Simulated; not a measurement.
Runs of the program on YN. The structure is cubic, space group Fm-3m (No. 225). Conventional cell: a = 4.877 Å, b = 4.877 Å, c = 4.877 Å, α = 90.00°, β = 90.00°, γ = 90.00°. Y (site symmetry m-3m) is surrounded by 6 N at 2.44 Å. Around N (site symmetry m-3m) lie 6 Y at 2.44 Å.

| task | level | potentials or basis | spin | U | cell | cutoff (eV) | smearing | driver | hubbard projectors | double counting | eos | other keys | gap on the mesh (eV) | pressure (GPa) |
| --- | --- | --- | --- | --- | --- | --- | --- | --- | --- | --- | --- | --- | --- | --- |
| Wannier functions | revPBE+U | PseudoDojo stringent | off | Y d U = 3.5 eV | as given | 1143 | tetrahedron | chain | ortho-atomic (the default) | fll (the default) | - | - | 1.07 | - |
| single point | PBEsol+D3(BJ) | built-in PAW | SOC, no magnetisation | - | as given | 420 | fixed | calculator | - | - | - | - | 0.14 | -5.8 |
| single point | r2SCAN+rVV10+U | built-in PAW | SOC, no magnetisation | Y d U = 7 eV | volume scaled by 1.25 | 800 | cold 0.025 eV | calculator | ortho-atomic (the default) | fll (the default) | - | basis.ecutrho_ratio = 12; basis.ecutwfc = 800 eV; … | (a) | -14.2 |
| single point | PBEsol+D3(BJ) | built-in PAW | SOC, no magnetisation | - | as given | 420 | fixed | - | - | - | - | - | 0.14 | -5.8 |

Alike in all rows: k mesh 9 × 9 × 9.

Problem. Fill in the values left out.

Solution. (a) 2.29.

Caveats: odd divisions of the mesh miss points on the zone boundary, where band edges often lie, so the gap on the mesh can be too wide; the potentials were made for another functional, which shifts forces and pressure (some runs); the PAW data sets were made with another functional, which shifts forces and pressure a little (some runs); the PAW data sets come from PBE, with cores solved anew for the run's functional, which leaves a small shift of forces and pressure (some runs).

A k mesh can miss the band edges, and rows without SOC leave out spin-orbit coupling on Y.

Time and hardware: 4 timed runs behind this (inputs of 2 atoms) took 2.2 s to 2.4 min of wall time each, on 2 threads of Arm Neoverse V1. The hosts were shared with other jobs. The program was a development build.
